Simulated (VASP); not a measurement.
## BAs: atomic charges with LDA

The system is BAs.

```xyz
2
Lattice="0.1101 2.4164 2.5150 2.2864 0.0913 2.5337 2.2676 2.4164 0.1101" Properties=species:S:1:pos:R:3 pbc="T T T"
B     4.4772    2.4996    2.6422
As    3.5748    3.7013    3.8708
```

The cell isn't the ideal one: all atoms moved at random, sigma 0.1 Å a component, cell strained at random, sigma 0.06.

| Quantity | Value |
| --- | --- |
| Program | VASP 6.6.1 |
| Task | atomic charges |
| Functional | LDA |
| Potentials or basis | VASP PAW LDA potentials, release 64 (B, As) |
| Cutoff | 520 eV |
| k mesh | 10 × 10 × 10 |
| Occupations | gaussian, width 0.02 eV |
| Spin | no spin polarisation |
| Further INCAR settings | ALGO = Fast; EDIFF = 1e-06 |

```json
{
  "Pressure": "4.5 GPa",
  "Largest force": "2.269 eV/Å",
  "Band gap on the k mesh": "none (metal or under the smearing width)",
  "Valence electrons inside the program's atomic spheres": "B 1.88; As 2.98"
}
```

Forces on the atoms (eV/Å):
```
B    2.203 -0.324 -0.437
As  -2.203  0.324  0.437
```

Stress tensor (GPa, compression positive):
```
 12.39  -9.02 -10.37
 -9.02   5.85   3.53
-10.37   3.53  -4.62
```

Levels at points of the mesh, in eV from the Fermi level:
| k point | band 1 | band 2 | band 3 | band 4 | band 5 | band 6 | band 7 | band 8 |
| --- | --- | --- | --- | --- | --- | --- | --- | --- |
| (0.00, 0.00, 0.00) | -16.13 | -1.71 | 0.32 | 0.54 | 2.20 | 2.80 | 3.76 | 5.40 |
| (0.50, 0.00, 0.00) | -12.74 | -9.65 | -2.52 | -2.02 | 2.09 | 3.81 | 5.49 | 8.41 |
| (0.00, 0.50, 0.00) | -13.08 | -9.13 | -3.35 | -1.27 | 1.94 | 4.35 | 4.68 | 8.42 |
| (0.50, 0.50, 0.00) | -12.17 | -9.40 | -4.32 | -3.64 | 1.16 | 2.02 | 10.20 | 11.30 |
| (0.00, 0.00, 0.50) | -12.99 | -9.10 | -3.54 | -1.30 | 1.44 | 4.32 | 4.84 | 8.38 |
| (0.50, 0.00, 0.50) | -11.82 | -9.07 | -4.83 | -3.91 | 0.51 | 1.68 | 9.87 | 11.45 |
| (0.00, 0.50, 0.50) | -11.24 | -8.45 | -5.63 | -4.56 | -0.46 | 1.15 | 10.45 | 11.60 |
| (0.50, 0.50, 0.50) | -13.49 | -9.70 | -1.81 | -1.40 | 2.97 | 3.98 | 6.85 | 8.94 |

It took 80 s on 1 thread of Intel(R) Xeon(R) Platinum 8375C CPU @ 2.90GHz (Ice Lake), with other jobs on the host, peak memory 0.24 GiB.

Caveat: forces of over 1 eV/Å show positions far from the minimum, so gaps and moduli don't describe the material at rest.
